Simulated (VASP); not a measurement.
SrHg:

```xyz
2
Lattice="3.9550 0.0000 0.0000 0.0000 3.9550 0.0000 0.0000 0.0000 3.9550" Properties=species:S:1:pos:R:3 pbc="T T T"
Sr    1.9775    1.9775    1.9775
Hg    0.0000    0.0000    0.0000
```

Base run:

| Property | Result |
| --- | --- |
| Program | VASP 6.6.1 |
| Functional | PBE |
| Potentials or basis | VASP PAW PBE potentials, release 64 (Sr_sv, Hg) |
| Cutoff | 520 eV |
| k mesh | 10 × 10 × 10 |
| Occupations | gaussian, width 0.1 eV |
| Spin | no spin polarisation |

Its results: band gap on the k mesh none (metal or under the smearing width); pressure 1.5 GPa.

The run is repeated on the same cell with these changes: k mesh from 10 × 10 × 10 to 1 × 1 × 1; further incar settings from ALGO = Fast; EDIFF = 1e-07; NBANDS = 18 to ALGO = Normal; EDIFF = 1e-06; NBANDS = 18. What comes out?

Band gap on the k mesh 1.63 eV, direct; pressure -4.9 GPa.

Caveats: some runs use coarse meshes; spin-orbit coupling is left out, which moves the levels of the heavy elements (some runs); an odd mesh through Γ misses points on the zone boundary, where band edges often lie (some runs).

Time and hardware: of two timed runs behind this (PBE single point; inputs of 2 atoms), the shorter took 5.7 s of wall time and the longer 71 s, on one MPI rank of Intel Xeon Platinum 8488C (Sapphire Rapids). Launch command of the longer: `mpirun -np 1 vasp_std > vasp.out`. The hosts were shared, so the times are rough.
